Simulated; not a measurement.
Crystal: Cr3As.

```
CELL_PARAMETERS angstrom
0.00000 2.88728 2.88728
2.88728 0.00000 2.88728
2.88728 2.88728 0.00000
ATOMIC_POSITIONS crystal
As 0.00000 0.00000 0.00000
Cr 0.50000 0.50000 0.50000
Cr 0.75000 0.75000 0.75000
Cr 0.25000 0.25000 0.25000
```

The cell comes from a database or a generator and needn't be the stable form of this composition.

Base run:

| Quantity | Value |
| --- | --- |
| Program | unnamed code |
| Functional | PBEsol |
| Potentials or basis | all-electron LAPW, scalar-relativistic |
| Cutoff | 276 eV (chosen from the basis error) |
| Basis error allowed | 0.002 eV/atom |
| k mesh | 8 × 8 × 8 |
| Occupations | fermi-dirac, width 0.05 eV |
| Spin | collinear spin, ferromagnetic start |
| Starting moments | [0.0, 3.0, 3.0, 3.0] μB |

Its results: pressure -3.7 GPa; net moment -0.62 μB per cell; site moments As +0.02; Cr +1.41, -1.01 μB.

**Question.** The run is repeated on the same cell with these changes: functional from PBEsol to r2SCAN. What comes out?

**Answer.** Pressure 3.0 GPa; net moment 3.28 μB per cell; site moments As -0.03; Cr +0.18, +1.50 μB.

Caveats: the starting moments weren't kept (some runs); only a ferromagnetic start was run, and an antiferromagnetic order may lie lower in energy (some runs).

Wall time of the runs with 4 atoms in the input: PBEsol band structure, 28 s; r2SCAN band structure, 33 s. They ran on 4 threads of Arm Neoverse V2. Launch command: `dft run input.yaml --threads 4 --pin off --max-ram 12288MiB --backend cpu --events-out ev --progress --plain --runs-dir out`. This isn't a like-for-like benchmark. The hosts were shared with other jobs. The program was a development build.
